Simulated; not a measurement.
**A point defect in ZrS$_{2}$**

The calculation used an electronic-structure code, DFT PBE, scalar-relativistic, plane waves, PAW. (420 eV cutoff, 2×2×2 k-mesh, shifted by half a step, Gaussian smearing of 0.01 eV, collinear spin)

Host crystal, relaxed:

```
Zr S
1.0
     3.68521    0.00000    0.00000
    -1.84260    3.19148    0.00000
     0.00000    0.00000    6.75791
Zr S
1 2
Direct
  0.00000 0.00000 0.00000
  0.66667 0.33333 0.78568
  0.33333 0.66667 0.21432
```

Supercell of 48 atoms, rows in host cell vectors: -1 2 -1; 3 2 1; 1 -2 -1. Atoms relax at the host's cell, keeping the symmetry that the supercell leaves at the site. The cell is small, so energies carry finite-size errors of tenths of an eV. The host's Kohn–Sham gap is 1.14 eV. Atoms are taken from and returned to the elements' standard states. Charged cells are corrected for image charges with the computed static dielectric tensor (mean 36.6) and aligned with the host's potential at far atoms (alignment terms reach 0.11 eV). No band-filling term is added, and the Fermi level counts from the host's valence band top.

Starting moments were lost in some runs.

The defect is a foreign atom on a Zr site at (0.000, 0.000, 0.000) of the host cell.

| charge | E_f at the valence band top (eV) | over the neutral state (eV) | moment (μB) | largest move (Å) | atoms near the site |
| --- | --- | --- | --- | --- | --- |
| +1 | 1.06 | 0.07 | 0.00 | 0.11 | 6 S at 2.47 Å |
| 0 | 1.00 | 0.00 | 0.00 | 0.11 | 6 S at 2.47 Å |
| -1 | 2.22 | 1.22 | 0.50 | 0.10 | 6 S at 2.48 Å |

Among the charges computed the stable one is 0 at the valence band top and stays so across the gap. In charge +1, -1 the extra carrier would gain by moving to a band edge of the host, so it isn't bound in the gap. In charge +1, -1 the cell has partly filled bands: a level of the defect may be part filled, the carrier may sit in the host's bands, or levels may cross between the k points, so transitions that involve it are doubtful. Fractional moments come from partly filled bands of the small cell.

(1) Which element is it? Judge by the nearest distance in charge 0 and covalent radii.
A. H
B. Ca
C. C
D. Ti
E. K

## Answers

(1) D. The nearest neighbour is S at 2.47 Å, and the summed covalent radii with S are 1.81 Å for C, 2.81 Å for Ca, 1.36 Å for H, 3.08 Å for K, 2.65 Å for Ti, so Ti fits best. Bonds can miss such sums by a tenth of an ångström or more.

Time and hardware: 7 of the runs behind this (inputs of 2 to 48 atoms) needed 5.6 s to 5.4 min of wall time each (median 25 s), on 1 to 10 threads of Intel Xeon Platinum 8259CL (Skylake/Cascade Lake) or Intel Xeon Platinum 8375C (Ice Lake), where recorded. Among them: PBE single point, 25 s on 4 threads; PBE relaxation (3 runs), 3.2 to 5.4 min each on 4 threads. Launch command of the longest: `dft run input.yaml --threads 4 --pin off --max-ram 6144MiB --backend cpu --events-out ev --progress --plain --runs-dir out`. This isn't a like-for-like benchmark. Some machines were shared with other jobs. The program was a development build.
